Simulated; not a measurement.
**Elastic constants of MgBr$_{2}$ at 10 GPa (stress–strain coefficients): input and output**

All numbers below come from DFT PBEsol, scalar-relativistic, plane waves, PAW.

It can be run as:
```bash
dft run input.yaml --threads 1 --pin off --backend cpu --events-out ev --progress --plain --runs-dir out  # memory cap (--max-ram) not shown
```

Input (bare energies are in eV):
```yaml
crystal:
  lattice:
    - [3.5831109554, 0.0, 0.0]
    - [-1.7915554777, 3.1030651119, 0.0]
    - [0.0, 0.0, 5.6154960108]
  atoms:
    - { symbol: Mg, position: [0.0, 0.0, 0.0] }
    - { symbol: Br, position: [0.3333333333, 0.6666666667, 0.2679920552] }
    - { symbol: Br, position: [0.6666666667, 0.3333333333, 0.7320079448] }
basis:
  ecutwfc: 420
kpoints:
  mp_grid: { grid: [9, 9, 4] }
hamiltonian:
  xc: pbesol
scf:
  occupations: { method: fixed }
output:
  forces: true
  stress: true
  eigenvalues: true
elastic:
  mode: relaxed_ion
```

From the output:
```
--- Elastic constants: 3 strain directions × 4 members + reference (group order 12) ---
  dense FFT box of the reference and of every strained cell: 25×25×40
  strains applied: 11, 33, 23; error gains: componentwise 1.00 (the most a stress slope's error grows in a printed constant), spectral 1.41 (1 for all six strains in a standard setting)
  reference relaxed by the batch: 3 steps; max|allowed force component| 2.39e-4 eV/Å at the deck's positions, 1.60e-8 at the last accepted step, 4.50e-9 by the solve of record
  largest displacement 2.1e-5 Å; the constants are those of the deck's cell at these positions:
  atoms:
    - { symbol: Mg, position: [3.9376075608245387e-35, 2.5001933364551e-35, 8.044719546295888e-22] }
    - { symbol: Br, position: [0.33333333333333326, 0.6666666666666665, 0.2679958647058473] }
    - { symbol: Br, position: [0.6666666666666666, 0.33333333333333326, 0.7320041352941525] }
  C = ∂σ_k/∂η_j (tension-positive GPa; Voigt order 11 22 33 23 13 12):
       116.943     46.245     51.918    -13.772     -0.000      0.000
        46.245    116.943     51.918     13.772     -0.000      0.000
        51.890     51.890    113.930     -0.000     -0.000     -0.000
       -13.775     13.775      0.000     31.074     -0.000     -0.000
         0.000      0.000      0.000     -0.000     31.074    -13.775
         0.000     -0.000      0.000      0.000    -13.772     35.349
  reference stress σ⁰ (GPa):    -10.010    -10.010    -10.000      0.000      0.000     -0.000
  C* (energy form; C + prestress term) asymmetry max|C*_kj − C*_jk| = 1.738e-2 GPa — a small one proves nothing (zero by symmetry where the batch's group is 432, −43m or m−3m); a large one is finite-difference/SCF noise where every solve ...
  moduli (Voigt/Reuss/Hill, GPa): K = 71.99/71.98/71.99   G = 32.68/27.95/30.32   E = 79.75   ν = 0.315
  mechanically stable: yes (min eigenvalue of sym C = 19.27 GPa)
  strain η (Voigt 11):  stress-route row diagonal C_11 = 116.94 GPa, energy-path curvature d²(F+E_count+ΔE)/dδ²/Ω₀ = 116.95 GPa
    cells at ±δ against ±2δ: C11 116.95 and 116.98 GPa, apart by 0.02 % of the column's largest entry
         δ    σ_11 (GPa) F (eV) n_scf n_hpsi n_pw
    -4.000e-3     -10.4849       -7389.0943537       8   28416   1236   relax 4 steps, max|allowed force component| 2.88e-5 eV/Å
    -2.000e-3     -10.2460       -7389.1024351       9   29754   1238   relax 3 steps, max|allowed force component| 1.02e-7 eV/Å
     2.000e-3      -9.7782       -7389.1180377       8   28589   1245   relax 3 steps, max|allowed force component| 3.31e-7 eV/Å
     4.000e-3      -9.5490       -7389.1255667       8   28554   1245   relax 3 steps, max|allowed force component| 1.63e-5 eV/Å
  strain η (Voigt 33):  stress-route row diagonal C_33 = 113.93 GPa, energy-path curvature d²(F+E_count+ΔE)/dδ²/Ω₀ = 114.01 GPa
    cells at ±δ against ±2δ: C33 113.94 and 113.96 GPa, apart by 0.02 % of the column's largest entry
         δ    σ_33 (GPa) F (eV) n_scf n_hpsi n_pw
    -4.000e-3     -10.4621       -7389.0943781       8   12877   1236   relax 3 steps, max|allowed force component| 3.21e-8 eV/Å
    -2.000e-3     -10.2293       -7389.1024432       9   13422   1245   relax 3 steps, max|allowed force component| 8.78e-9 eV/Å
     2.000e-3      -9.7736       -7389.1180316       8   12926   1245   relax 3 steps, max|allowed force component| 5.79e-9 eV/Å
     4.000e-3      -9.5504       -7389.1255633       8   12996   1245   relax 3 steps, max|allowed force component| 1.10e-8 eV/Å
  strain η (Voigt 23):  stress-route row diagonal C_44 = 31.07 GPa, energy-path curvature d²(F+E_count+ΔE)/dδ²/Ω₀ = 36.06 GPa
    cells at ±δ against ±2δ: C44 31.07 and 31.06 GPa, apart by 0.02 % of the column's largest entry
         δ    σ_23 (GPa) F (eV) n_scf n_hpsi n_pw
    -4.000e-3      -0.1259       -7389.1102109       8   27690   1241   relax 3 steps, max|allowed force component| 2.18e-5 eV/Å
    -2.000e-3      -0.0626       -7389.1102989       8   28548   1242   relax 3 steps, max|allowed force component| 9.47e-8 eV/Å
     2.000e-3       0.0617       -7389.1102989       8   28523   1242   relax 3 steps, max|allowed force component| 2.14e-5 eV/Å
     4.000e-3       0.1226       -7389.1102129       9   29002   1241   relax 3 steps, max|allowed force component| 3.49e-6 eV/Å
```

The PBEsol elastic-constant run behind this (3 atoms in its input) took 2.4 min on one thread (processor not recorded). The program was a development build.
